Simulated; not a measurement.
Input deck for the program, then the block of the output on the nuclei.

The start is an entry of the Crystallography Open Database (COD).

```yaml
crystal:
  lattice:
    - [-2.5185, 2.5185, 5.14]
    - [2.5185, -2.5185, 5.14]
    - [2.5185, 2.5185, -5.14]
  atoms:
    - { symbol: Li, position: [0.0, 0.0, 0.0] }
    - { symbol: Li, position: [0.75, 0.25, 0.5] }
    - { symbol: Li, position: [0.5042, 0.0042, 0.5] }
    - { symbol: Li, position: [0.9958, 0.4958, 0.5] }
    - { symbol: H, position: [0.482, 0.509, 0.751] }
    - { symbol: H, position: [0.491, 0.242, 0.973] }
    - { symbol: H, position: [0.758, 0.731, 0.249] }
    - { symbol: H, position: [0.269, 0.518, 0.027] }
    - { symbol: H, position: [0.299, 0.421, 0.348] }
    - { symbol: H, position: [0.579, 0.927, 0.878] }
    - { symbol: H, position: [0.073, 0.951, 0.652] }
    - { symbol: H, position: [0.049, 0.701, 0.122] }
    - { symbol: "N", position: [0.36, 0.3432, 0.4736] }
    - { symbol: "N", position: [0.6568, 0.1304, 0.0168] }
    - { symbol: "N", position: [0.8696, 0.8864, 0.5264] }
    - { symbol: "N", position: [0.1136, 0.64, 0.9832] }
kpoints:
  mp_grid: { grid: [8, 8, 8] }
scf:
  occupations: { method: fermi_dirac, width: 0.02 }
hamiltonian:
  xc: pbe
  pseudopotentials: { kind: paw }
output:
  forces: true
  stress: true
  populations: true
  efg:
    quadrupole_moments_barn: { Li: -0.0401, H: 0.00285783, "N": 0.02044 }
    contact_densities: true
relax:
  f_tol: 0.02
  max_steps: 60
```

```sh
dft run input.yaml --threads 1 --pin off --max-ram 2560MiB --backend cpu --events-out ev --progress --plain --runs-dir out
```

The run relaxes the ions first, and the block belongs to the relaxed positions.

Of the output, the block on the nuclei alone is shown; the set-up, the SCF iterations, energies, forces and stress are cut. One atom of each set with nearly equal values is shown.

```
--- PAW observables at the nuclei: V_zz in 10²¹ V/m², potentials from the cell's mean, atoms counted from 1 ---
  atom   1  Li V_zz =    +0.158386   η = 0.0000   by run symmetry: allowed   C_q = -0.1536 MHz
            electrostatic potential = -164.745622 V   contact ρ = 94.629236 e/Å³
  atom   2  Li V_zz =    -0.108061   η = 0.0000   by run symmetry: allowed   C_q = +0.1048 MHz
            electrostatic potential = -164.319622 V   contact ρ = 94.541505 e/Å³
  atom   3  Li V_zz =    +0.110960   η = 0.8136   by run symmetry: allowed   C_q = -0.1076 MHz
            electrostatic potential = -164.491466 V   contact ρ = 94.580567 e/Å³
  atom   5  H  V_zz =    +3.730465   η = 0.0977   by run symmetry: allowed   C_q = +0.2578 MHz
            electrostatic potential = -35.034735 V   contact ρ = 3.219476 e/Å³
  atom   9  H  V_zz =    +3.644976   η = 0.1075   by run symmetry: allowed   C_q = +0.2519 MHz
            electrostatic potential = -35.077701 V   contact ρ = 3.190376 e/Å³
  atom  13  N  V_zz =    -6.976708   η = 0.8595   by run symmetry: allowed   C_q = -3.4481 MHz
            electrostatic potential = -508.220588 V   contact ρ = 1412.832445 e/Å³
```

With these PAW files V_zz is typically within 2 to 3 % of all-electron values, but misses above 10 % occur on Li.

A run of the calculation behind this (16 atoms in its input) took 55 s of wall time on one thread of Intel Xeon 6975P-C (Granite Rapids), with a peak memory of 0.64 GiB. The host was shared, and the program was a development build.
